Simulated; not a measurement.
# NdSb (Fm-3m): settings compared

The runs below take NdSb through density of states, band structure, with r2SCAN, SVWN5, PBE.

All numbers are computed with an electronic-structure code; they aren't measurements. Logs are shortened: lines on timing, memory, paths and dates and some standing lists are left out, and cuts for length are marked.

**1. Starting point**

It takes space group Fm-3m (No. 225, cubic). The conventional cell has a = 6.338 Å, b = 6.338 Å, c = 6.338 Å, α = 90.00°, β = 90.00°, γ = 90.00°. Around Nd (site symmetry m-3m) lie 6 Sb at 3.17 Å. Sb (site symmetry m-3m) is surrounded by 6 Nd at 3.17 Å.

**2. Density of states, r2SCAN, collinear spin, ferromagnetic start**

The input, input.yaml:

```yaml
crystal:
  lattice:
    - [0.0, 3.169, 3.169]
    - [3.169, 0.0, 3.169]
    - [3.169, 3.169, 0.0]
  atoms:
    - { symbol: Nd, position: [0.0, 0.0, 0.0], spin: 3.0 }
    - { symbol: Sb, position: [0.5, 0.5, 0.5] }
hamiltonian:
  xc: r2scan
  pseudopotentials: { kind: paw }
magnetization:
  spin_polarized: true
kpoints:
  mp_grid: { grid: [7, 7, 7] }
scf:
  occupations: { method: fermi_dirac, width: 0.05 }
  n_extra_bands: 6
output:
  forces: true
  stress: true
  eigenvalues: true
  dos: { projected: false, de: 0.05, nscf_kmesh: { grid: [11, 11, 11] } }
```

Potentials or basis: built-in PAW.

Started as:

```
$ dft run input.yaml --threads 2 --pin off --max-ram 5120MiB --backend cpu --events-out ev --progress --plain --runs-dir out
```

The program printed:

```text
Warning: where an SCF of this run starts from atoms to list the orders of its open shells, Nd (site 0, from 0) starts with 3.13 μB on its 4f shell, in the place of the 3.00 μB that the deck gives it: an open f shell starts with all that it can hold by Hund's first rule. To start from spheres of the given moment, type scf.initial_density.shell_occupations: []
Warning: RAYON_NUM_THREADS=2 ignored (pool sized by the plan → 2); use --threads N
scf.n_extra_bands = 6 over 15 filled bands (N_el = 29.0): the run solves 21 bands
Engine: dft, aarch64-unknown-linux-gnu
Pseudopotentials: kind: paw
Pseudopotential: Nd, paw, valence charge 14, recommended cutoff 500 eV (meta_gga), Nd.paw
Pseudopotential: Sb, paw, valence charge 15, recommended cutoff 500 eV (meta_gga), Sb.paw
Functional definition: r2SCAN
  parameter k0 = 0.174
  parameter k1 = 0.065
  parameter a1 = 4.9479
  exchange = r2scan_x(k0 = k0, k1 = k1, a1 = a1)
  correlation = r2scan_c
Crystal: 2 atoms, lattice volume = 63.650 Å³
Basis set: ecut = 500 eV, 1639 PW (Γ), exchange–correlation on 144×144×144 points (64 copies of the dense FFT grid, shifted against one another)
Bands: 21, of which v1, the nominal top of the filled ones, is band 15 counted from 1 (14 counted from 0)
Symmetry: 48 space group operations
Space group: Fm-3m (ITA 225), of the structure as read, at distance tolerance 4.0e-5 Å
Magnetic group: BNS 225.116 (UNI 1618), of the structure as read, at distance tolerance 4.0e-5 Å
k-points: 20 of 343
Non-local potential: Nd, projectors of the file, l = 0: 3, l = 1: 2, l = 2: 2, l = 3: 3
Non-local potential: Sb, projectors of the file, l = 0: 2, l = 1: 2, l = 2: 2, l = 3: 2
PAW form: soft (Blöchl's): semilocal exchange-correlation on the pseudo side does not see the compensation charge
PAW frozen core: Nd, regenerated for the run's functional (the file was generated under x = pbe(κ = 0.804, μ = 0.2195149727645171), c = pbe(β = 0.06672455060314922))
PAW frozen core: Sb, regenerated for the run's functional (the file was generated under x = pbe(κ = 0.804, μ = 0.2195149727645171), c = pbe(β = 0.06672455060314922))
PAW one-centre angular grid: Nd, 2702 points (default); XC on 224 Gauss nodes
PAW one-centre angular grid: Sb, 590 points (default); XC on 160 Gauss nodes
Initial density: superposition of atomic densities (chi_scale 0.1, normalization cell, long waves kept (reshape's long-wave potential 0.00 eV rms))
Starting moments: Σ|m| = 3 μB on 1 of 2 sites
Initial wavefunctions: pseudopotential atomic-orbital guess
Functional: x = r2scan, c = r2scan; τ floored in thin density (d = 2e-4 eV/Å³)
SCF iter   1: F=—  HF=-13844.625843 eV  |F-HF|=—  |Δ(HF+E_count)|=         —  Δρ=5.23e-2 (↑5.23e-2 ↓4.22e-2)  dr2=1.80e0  dr2_τ=7.31e-3  dr2_m=1.09e0  M=3.243 μB ∫|m|=3.402 μB  β_m=1.00  ethr=3.10e-3  ⟨swp⟩=5.3  Hψ=3319  notcnv=0
Mixer restart at iter 1: flushing history
preconditioner: auto → Kerker (q_TF=auto, 2.393 Å⁻¹)  [metal: Δε(μ)=0.001 eV  Ē_g=4.273 eV  σ=0.050 eV  W_gap=0.01  n_scr=14 (ndim 8)  ℏωp=15.4 eV  f_vac=0.000  D(μ)=23.46/eV (n_scr^D=560)]
spin=Collinear: Kerker preconditioning applied to the charge; magnetization (m = ρ↑ − ρ↓) channel mixes plain (no charge-response kernel on spin).
SCF iter   2: F=—  HF=-13845.755805 eV  |F-HF|=—  |Δ(HF+E_count)|=         —  Δρ=2.12e-2 (↑2.12e-2 ↓1.36e-2)  dr2=7.99e-1  dr2_τ=3.75e-3  dr2_m=3.46e-2  M=3.169 μB ∫|m|=3.427 μB  β_m=1.00  ethr=3.10e-3  ⟨swp⟩=2.3  Hψ=1998  notcnv=0  defer=24
Mixer restart at iter 2: flushing history
SCF iter   3: F=—  HF=-13846.425187 eV  |F-HF|=—  |Δ(HF+E_count)|=   6.69e-1  Δρ=1.37e-2 (↑1.37e-2 ↓1.18e-2)  dr2=3.73e-1  dr2_τ=1.52e-3  dr2_m=4.74e-3  M=3.117 μB ∫|m|=3.403 μB  β_m=1.00  ethr=2.75e-3  ⟨swp⟩=2.1  Hψ=1221  notcnv=0  defer=24  κ⁻¹=1.0e0(r=1)
SCF iter   4: F=—  HF=-13847.112544 eV  |F-HF|=—  |Δ(HF+E_count)|=   6.87e-1  Δρ=6.91e-3 (↑4.21e-3 ↓6.91e-3)  dr2=4.19e-2  dr2_τ=7.74e-4  dr2_m=4.85e-3  M=3.045 μB ∫|m|=3.329 μB  β_m=1.00  ethr=1.29e-3  ⟨swp⟩=3.6  Hψ=1873  notcnv=0  defer=34  κ⁻¹=2.3e-2(r=2)
SCF iter   5: F=—  HF=-13847.180167 eV  |F-HF|=—  |Δ(HF+E_count)|=         —  Δρ=3.27e-3 (↑3.27e-3 ↓2.57e-3)  dr2=1.68e-2  dr2_τ=1.42e-4  dr2_m=8.99e-4  M=3.044 μB ∫|m|=3.297 μB  β_m=1.00  ethr=1.44e-4  ⟨swp⟩=2.5  Hψ=1778  notcnv=0  defer=42
Mixer restart at iter 5: flushing history
SCF iter   6: F=—  HF=-13847.195745 eV  |F-HF|=—  |Δ(HF+E_count)|=   1.56e-2  Δρ=2.35e-3 (↑2.35e-3 ↓2.18e-3)  dr2=1.28e-2  dr2_τ=5.56e-5  dr2_m=5.15e-5  M=3.038 μB ∫|m|=3.289 μB  β_m=1.00  ethr=5.80e-5  ⟨swp⟩=2.0  Hψ=1004  notcnv=0  defer=44  κ⁻¹=1.0e0(r=1)
SCF iter   7: F=—  HF=-13847.213069 eV  |F-HF|=—  |Δ(HF+E_count)|=   1.73e-2  Δρ=1.72e-3 (↑1.72e-3 ↓1.56e-3)  dr2=7.91e-3  dr2_τ=2.50e-5  dr2_m=3.14e-5  M=3.030 μB ∫|m|=3.275 μB  β_m=1.00  ethr=4.41e-5  ⟨swp⟩=2.0  Hψ=1147  notcnv=0  defer=47  κ⁻¹=2.0e-1(r=2)
SCF iter   8: F=—  HF=-13847.224211 eV  |F-HF|=—  |Δ(HF+E_count)|=   1.11e-2  Δρ=9.71e-4 (↑8.41e-4 ↓9.71e-4)  dr2=3.11e-3  dr2_τ=7.11e-6  dr2_m=6.01e-6  M=3.024 μB ∫|m|=3.256 μB  β_m=1.00  ethr=2.73e-5  ⟨swp⟩=2.0  Hψ=1363  notcnv=0  defer=55  κ⁻¹=2.4e-2(r=3)
SCF iter   9: F=—  HF=-13847.226120 eV  |F-HF|=—  |Δ(HF+E_count)|=   1.91e-3  Δρ=4.21e-4 (↑4.21e-4 ↓2.54e-4)  dr2=2.38e-4  dr2_τ=1.20e-6  dr2_m=2.34e-5  M=3.024 μB ∫|m|=3.249 μB  β_m=1.00  ethr=1.07e-5  ⟨swp⟩=2.0  Hψ=1449  notcnv=0  defer=58  κ⁻¹=4.2e-3(r=4)
SCF iter  10: F=—  HF=-13847.226407 eV  |F-HF|=—  |Δ(HF+E_count)|=   2.87e-4  Δρ=1.48e-4 (↑1.44e-4 ↓1.48e-4)  dr2=2.70e-5  dr2_τ=5.71e-7  dr2_m=9.84e-7  M=3.025 μB ∫|m|=3.250 μB  β_m=1.00  ethr=8.20e-7  ⟨swp⟩=2.0  Hψ=1319  notcnv=0  defer=58  κ⁻¹=4.0e-3(r=5)
SCF iter  11: F=—  HF=-13847.226499 eV  |F-HF|=—  |Δ(HF+E_count)|=   9.25e-5  Δρ=9.89e-5 (↑9.79e-5 ↓9.89e-5)  dr2=1.49e-5  dr2_τ=2.11e-7  dr2_m=6.27e-8  M=3.025 μB ∫|m|=3.250 μB  β_m=1.00  ethr=9.32e-8  ⟨swp⟩=2.1  Hψ=1321  notcnv=0  defer=58  κ⁻¹=3.2e-4(r=6)
SCF iter  12: F=—  HF=-13847.226579 eV  |F-HF|=—  |Δ(HF+E_count)|=   7.95e-5  Δρ=6.14e-5 (↑6.14e-5 ↓3.63e-5)  dr2=4.94e-6  dr2_τ=1.53e-8  dr2_m=3.52e-7  M=3.025 μB ∫|m|=3.251 μB  β_m=1.00  ethr=5.14e-8  ⟨swp⟩=2.0  Hψ=1458  notcnv=0  defer=58  κ⁻¹=5.5e-5(r=7)
SCF iter  13: F=—  HF=-13847.580745 eV  |F-HF|=—  |Δ(HF+E_count)|=         —  Δρ=2.36e-2 (↑2.36e-2 ↓1.78e-3)  dr2=4.97e-2  dr2_τ=6.00e-3  dr2_m=8.31e-2  M=3.071 μB ∫|m|=3.363 μB  β_m=1.00  ethr=1.70e-8  ⟨swp⟩=2.0  Hψ=1428  notcnv=0  defer=58
Mixer restart at iter 13: flushing history
SCF iter  14: F=—  HF=-13845.440195 eV  |F-HF|=—  |Δ(HF+E_count)|=         —  Δρ=5.18e-3 (↑5.18e-3 ↓5.50e-4)  dr2=2.33e-2  dr2_τ=5.15e-5  dr2_m=3.45e-3  M=3.085 μB ∫|m|=3.436 μB  β_m=1.00  ethr=1.72e-4  ⟨swp⟩=4.0  Hψ=1945  notcnv=0  defer=55
Mixer restart at iter 14: flushing history
SCF iter  15: F=—  HF=-13845.477620 eV  |F-HF|=—  |Δ(HF+E_count)|=         —  Δρ=7.84e-3 (↑7.84e-3 ↓7.19e-4)  dr2=5.06e-3  dr2_τ=8.88e-4  dr2_m=9.10e-3  M=3.082 μB ∫|m|=3.445 μB  ethr=1.72e-4  ⟨swp⟩=3.2  Hψ=1978  notcnv=0  defer=48
Mixer restart at iter 15: flushing history
SCF iter  16: F=—  HF=-13847.226588 eV  |F-HF|=—  |Δ(HF+E_count)|=         —  Δρ=5.01e-5 (↑5.01e-5 ↓3.41e-5)  dr2=2.20e-6  dr2_τ=1.29e-8  dr2_m=1.58e-7  M=3.025 μB ∫|m|=3.251 μB  β_m=1.00  ethr=1.70e-8  ⟨swp⟩=5.5  Hψ=2863  notcnv=0  defer=43
SCF iter  17: F=—  HF=-13847.226588 eV  |F-HF|=—  |Δ(HF+E_count)|=   2.26e-7  Δρ=2.71e-5 (↑2.46e-5 ↓2.71e-5)  dr2=6.51e-7  dr2_τ=1.14e-8  dr2_m=4.85e-8  M=3.025 μB ∫|m|=3.251 μB  β_m=1.00  ethr=7.57e-9  ⟨swp⟩=2.2  Hψ=1502  notcnv=0  defer=43  κ⁻¹=1.0e0(r=1)
SCF iter  18: F=—  HF=-13847.226589 eV  |F-HF|=—  |Δ(HF+E_count)|=   1.38e-6  Δρ=1.86e-5 (↑1.86e-5 ↓1.82e-5)  dr2=4.43e-7  dr2_τ=4.15e-9  dr2_m=8.87e-10  M=3.025 μB ∫|m|=3.251 μB  β_m=1.00  ethr=2.25e-9  ⟨swp⟩=2.5  Hψ=1167  notcnv=0  defer=43  κ⁻¹=5.1e-2(r=2)
SCF iter  19: F=—  HF=-13847.226591 eV  |F-HF|=—  |Δ(HF+E_count)|=   1.61e-6  Δρ=1.11e-5 (↑1.11e-5 ↓7.45e-6)  dr2=1.93e-7  dr2_τ=6.16e-10  dr2_m=1.28e-8  M=3.025 μB ∫|m|=3.251 μB  β_m=1.00  ethr=1.53e-9  ⟨swp⟩=3.0  Hψ=1573  notcnv=0  defer=43  κ⁻¹=1.5e-2(r=3)
SCF iter  20: F=—  HF=-13847.226591 eV  |F-HF|=—  |Δ(HF+E_count)|=   2.29e-7  Δρ=6.52e-6 (↑6.52e-6 ↓4.81e-6)  dr2=9.60e-8  dr2_τ=1.46e-10  dr2_m=2.22e-9  M=3.025 μB ∫|m|=3.251 μB  β_m=1.00  ethr=6.64e-10  ⟨swp⟩=2.0  Hψ=1060  notcnv=0  defer=43  κ⁻¹=2.8e-3(r=4)
SCF iter  21: F=-13847.226591 eV  HF=-13847.226591 eV  |F-HF|=1.17e-8  |Δ(HF+E_count)|=   4.23e-8  Δρ=4.08e-6 (↑4.08e-6 ↓2.70e-6)  dr2=3.37e-8  dr2_τ=8.97e-11  dr2_m=1.09e-9  M=3.025 μB ∫|m|=3.251 μB  ethr=3.31e-10  ⟨swp⟩=5.1  Hψ=3815  notcnv=0
SCF 1 converged in 21 iterations: F = -13847.226591 eV  dr2 = 3.37e-8
this state was not tested for a lower state beside it, because the mixer in use, unlike msr1, does not test its closes by its own steps (another_mixer; see scf.mixing.algorithm and scf.lower_state_search)
NSCF: frozen V_eff on 56 k-points
SCF converged after 21 iterations
Magnetization: 3.0254 μB (16.0127 up, 12.9873 down)
Absolute magnetization: 3.2499 μB (∫|ρ↑−ρ↓|, with the PAW one-centre terms)
Spin contamination: 0.0379 ħ² per cell (⟨S²⟩ above its minimum at these occupations)
Per-site moments (μB) at R_I (Å): [(3.097526311417739, 1.3072124999999999), (-0.08511359210279407, 1.3072124999999999)]
Free energy (F): -13847.226591 eV
Harris-Foulkes:  -13847.226591 eV  (|F-HF|=1.17e-8)
Internal energy: -13847.224752 eV  (E = F + TS)
E sigma→0 (E₀):  -13847.225671 eV
Entropy (-TS):   -0.001839 eV (-0.920 meV/atom)
Fermi energy:    10.508740 eV
--- Per-component energies (eV) ---
  E_band       = -200.535393
  E_kinetic    = 566.651370
  E_local      = -2383.022009  (includes V_loc(G=0)·N_el)
  E_nonlocal   = 410.746758
  E_hartree    = 1043.473320
  E_xc         = -346.272962
  E_vxc        = -374.539957  (∫ρ·V_xc dr)
  E_paw        = -10426.831912  (= ΣΔE_a)
  E_vpaw       = -528.174252  (= ΣTr[D̂ρ^β])
  E_aug_tail   = -0.000001  (compensation charges beyond the density's cutoff)
  E_vtau       = 20.861574  (kinetic-family band-sum trace: ∫τ·v_τ [+ j·A + Jᵃ·Aᵃ] dr)
  E_ewald      = -2712.616421
  E_core_change = 0.647106  (= ΣΔE_core)
  E_smearing   = -0.001839  (= −TS)
  E_closure    = 0.000000  (closes the sum)
  Σ components = -13847.226591   (vs F -13847.226591, Δ=0.00e0)
--- Forces (eV/Å), atoms counted from 1 ---
  atom   1  Nd    -0.00000000     0.00000000     0.00000000
  atom   2  Sb     0.00000000    -0.00000000    -0.00000000
  max |Σ_I F_I| component: 6.60e-29 eV/Å
--- Stress (GPa, compression-positive) ---
        2.349183       0.000000      -0.000000
        0.000000       2.349183       0.000000
       -0.000000       0.000000       2.349183
  P = ⅓ Tr σ = 2.3492 GPa (23.492 kbar)
--- Band table (eV; the first three rows and the last of 40) ---
  k-point 0 ↑: bands = ["-28.2654", "-17.8178", "-17.8178", "-17.7830", "-17.7830", "-17.7830", "-8.8638", "-8.8638", "-8.8638", "0.9464", "8.6873", "8.6873", "8.6873", "10.1399", "10.1399", "10.1399", "11.6999", "12.0077", "12.0077", "12.0077", "12.4055"]
  k-point 1 ↑: bands = ["-28.2633", "-17.8186", "-17.8186", "-17.7828", "-17.7825", "-17.7825", "-8.9100", "-8.8631", "-8.8631", "1.1736", "8.6722", "8.6722", "8.6880", "9.5450", "9.8736", "9.8736", "11.2021", "11.3638", "11.3638", "11.7400", "12.3663"]
  k-point 2 ↑: bands = ["-28.2585", "-17.8204", "-17.8204", "-17.7825", "-17.7814", "-17.7814", "-9.0109", "-8.8616", "-8.8616", "1.7505", "8.1241", "8.6424", "8.6424", "8.6896", "9.2538", "9.2538", "10.9266", "11.0102", "11.0102", "11.7714", "13.0895"]
  k-point 19 ↓: bands = ["-26.7347", "-17.8350", "-17.8290", "-17.7992", "-17.7979", "-17.7956", "-7.9213", "-7.9204", "-7.8277", "2.0233", "8.3676", "8.8212", "9.1279", "12.2417", "12.3248", "12.4481", "12.4602", "12.9638", "13.2424", "13.5194", "13.9336"]
```

It took 17 s on 2 threads of Arm Neoverse V1, shared host; peak memory 0.59 GiB.

Results:

```
Free energy                          : -13847.2266 eV
Pressure                             : 2.3 GPa
Band gap on the k mesh               : none (metal or under the smearing width)
Net moment                           : 3.03 μB per cell
Absolute moment                      : 3.25 μB per cell
Site moments                         : Nd +3.10; Sb -0.09 μB
Density of states at the Fermi level : 0.09 states/eV per cell
```

States per cell in windows of 1 eV (zero at the Fermi level; states under -8 eV left out):
```tsv
from (eV)	up	down
-8.0	0.00	0.00
-7.0	0.00	0.00
-6.0	0.00	0.00
-5.0	0.00	0.00
-4.0	0.24	0.16
-3.0	2.09	0.75
-2.0	3.27	1.62
-1.0	0.41	0.47
0.0	3.05	0.11
1.0	1.40	3.99
2.0	0.51	2.99
3.0	0.03	0.91
4.0	0.00	0.00
5.0	0.00	0.00
6.0	0.00	0.00
7.0	0.00	0.00
```

Caveat: the magnetic or orbital state may not be the lowest; spin-orbit coupling is left out, which moves the levels of the heavy elements; without U or exact exchange the f levels are misplaced, which can shift volumes; the PAW data sets come from PBE, with cores solved anew for the run's functional, which leaves a small shift of forces and pressure.

**3. Band structure, SVWN5, collinear spin, ferromagnetic start**

input.yaml, as its differences from that of step 2:

```diff
@@ -9,3 +9,3 @@
 hamiltonian:
-  xc: r2scan
+  xc: { exchange: slater, correlation: vwn5 }
   pseudopotentials: { kind: paw }
@@ -15,2 +15,7 @@
   mp_grid: { grid: [7, 7, 7] }
+  band_path:
+    path:
+      - [[0.0, 0.0, 0.0], [0.5, 0.0, 0.5], [0.5, 0.25, 0.75], [0.375, 0.375, 0.75], [0.0, 0.0, 0.0], [0.5, 0.5, 0.5], [0.625, 0.25, 0.625], [0.5, 0.25, 0.75], [0.5, 0.5, 0.5], [0.375, 0.375, 0.75]]
+      - [[0.625, 0.25, 0.625], [0.5, 0.0, 0.5]]
+    npoints: 14
 scf:
@@ -22,2 +27,2 @@
   eigenvalues: true
-  dos: { projected: false, de: 0.05, nscf_kmesh: { grid: [11, 11, 11] } }
+  fatbands: false
```

Potentials or basis: built-in PAW.

Started as:

```
$ dft run input.yaml --threads 2 --pin off --max-ram 5120MiB --backend cpu --events-out ev --progress --plain --runs-dir out
```

Run time: 11 s. Hardware: 2 threads of Arm Neoverse V1, shared host; peak memory 0.42 GiB.

It converged, with:

```yaml
Free_energy: -13482.8558 eV
Pressure: -2.5 GPa
Band_gap_on_the_k_mesh: none (metal or under the smearing width)
Net_moment: 3.10 μB per cell
Absolute_moment: 3.36 μB per cell
Site_moments: Nd +3.18; Sb -0.10 μB
```

Levels at the corners of the path, in eV from the Fermi level:
Spin up:
```csv
point,band 14,band 15,band 16,band 17,band 18,band 19
Γ,-0.09,-0.09,-0.09,0.14,1.52,1.52
X,-0.18,-0.05,-0.02,-0.02,0.07,0.27
W,-0.18,-0.18,0.01,0.06,0.06,0.11
K,-0.18,-0.17,-0.01,0.06,0.06,0.23
Γ,-0.09,-0.09,-0.09,0.14,1.52,1.52
L,-0.19,-0.19,-0.08,0.04,0.10,0.10
U,-0.18,-0.17,-0.01,0.06,0.06,0.23
W,-0.18,-0.18,0.01,0.06,0.06,0.11
L,-0.19,-0.19,-0.08,0.04,0.10,0.10
K,-0.18,-0.17,-0.01,0.06,0.06,0.23
U,-0.18,-0.17,-0.01,0.06,0.06,0.23
X,-0.18,-0.05,-0.02,-0.02,0.07,0.27
```
Spin down:
| point | band 9 | band 10 | band 11 | band 12 | band 13 | band 14 | band 15 | band 16 | band 17 | band 18 |
| --- | --- | --- | --- | --- | --- | --- | --- | --- | --- | --- |
| Γ | -17.10 | -9.14 | 0.41 | 0.41 | 0.41 | 1.69 | 1.83 | 1.83 | 1.83 | 2.36 |
| X | -17.19 | -8.39 | -1.56 | -0.13 | -0.13 | 0.17 | 1.85 | 1.90 | 1.98 | 1.98 |
| W | -17.19 | -8.10 | -1.61 | -1.33 | -1.33 | 1.74 | 1.74 | 1.90 | 1.91 | 2.12 |
| K | -17.16 | -8.13 | -1.78 | -1.48 | -0.77 | 1.37 | 1.82 | 1.91 | 1.92 | 1.99 |
| Γ | -17.10 | -9.14 | 0.41 | 0.41 | 0.41 | 1.69 | 1.83 | 1.83 | 1.83 | 2.36 |
| L | -17.10 | -7.71 | -3.27 | -1.34 | -1.34 | 1.65 | 1.89 | 1.89 | 1.92 | 2.17 |
| U | -17.16 | -8.13 | -1.78 | -1.48 | -0.77 | 1.37 | 1.82 | 1.91 | 1.92 | 1.99 |
| W | -17.19 | -8.10 | -1.61 | -1.33 | -1.33 | 1.74 | 1.74 | 1.90 | 1.91 | 2.12 |
| L | -17.10 | -7.71 | -3.27 | -1.34 | -1.34 | 1.65 | 1.89 | 1.89 | 1.92 | 2.17 |
| K | -17.16 | -8.13 | -1.78 | -1.48 | -0.77 | 1.37 | 1.82 | 1.91 | 1.92 | 1.99 |
| U | -17.16 | -8.13 | -1.78 | -1.48 | -0.77 | 1.37 | 1.82 | 1.91 | 1.92 | 1.99 |
| X | -17.19 | -8.39 | -1.56 | -0.13 | -0.13 | 0.17 | 1.85 | 1.90 | 1.98 | 1.98 |

Caveat: the magnetic or orbital state may not be the lowest; spin-orbit coupling is left out, which moves the levels of the heavy elements; without U or exact exchange the f levels are misplaced, which can shift volumes; the PAW data sets come from PBE, with cores solved anew for the run's functional, which leaves a small shift of forces and pressure. The state reached can hang on the start; a lower one may exist.

(Continued in part 2 of 2.)
